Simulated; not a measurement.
CaIn: pressure against volume scale

All results are calculated. Periodic Kohn-Sham DFT of a crystal at fixed atoms, scaled to volume_scale times the given cell; pressure positive in compression, energy less spherical unpolarised free atoms, largest_vzz the field gradient of largest size among the nuclei.

The cell before it is scaled or strained (space group Pm-3m, No. 221):
```
CaIn
1.0
      3.8434     0.0000     0.0000
      0.0000     3.8434     0.0000
      0.0000     0.0000     3.8434
Ca In
1 1
Direct
  0.00000 0.00000 0.00000
  0.50000 0.50000 0.50000
```

Settings of every row: method frozen-core PAW; functional LDA; relativity scalar; k mesh 9x9x9; filling fermi-dirac; smearing width 0.05 eV; wave cutoff 420 eV; paw set soft_2.

Atom start moment: 0 on all atoms.

Limits: PAW files made with PBE; the cell comes from a prototype or a list of computed structures and needn't be the stable phase.

```csv
row,volume scale,V (Å³/atom),pressure (GPa)
1,0.9405,26.698,-1.109
2,0.98,27.819,-2.55
3,1,28.386,-3.159
4,1.02,28.955,?
5,1.06,30.09,-4.584
```

Question: what pressure should row 4 give?

Worked fit of pressure. Take u = (V_r/V)^(2/3) − 1 with V_r = 28.102 Å³ an atom, which is twice the finite (Eulerian) strain; such expansions in the strain, on which the Birch-Murnaghan equation of state is built, carry the rest volume and the bulk modulus. The shown rows have u = 0.03476, 0.00677, -0.00668, -0.04455. Least squares give pressure = −2.8633 + 45.277 × u + 149.34 × u² GPa; a straight line predicts inner rows, each left out in turn, worse (root mean square 0.15 against 0.00016 GPa). All shown rows lie on it to the printed digit. The withheld row has u = -0.01974, so the fit gives −2.8633 + 45.277 × (-0.01974) + 149.34 × (-0.01974)² = -3.699 GPa.

The calculation gave -3.697 GPa. The fit lies 0.002 GPa (0.058 % of the column's range) below it; its largest miss of a shown row is 0.000 GPa.

Cost: 5 timed runs behind this (inputs of 2 atoms) took 3.3 to 11 s of wall time each (median 3.3 s), on one thread (processor not recorded). The program was a development build.
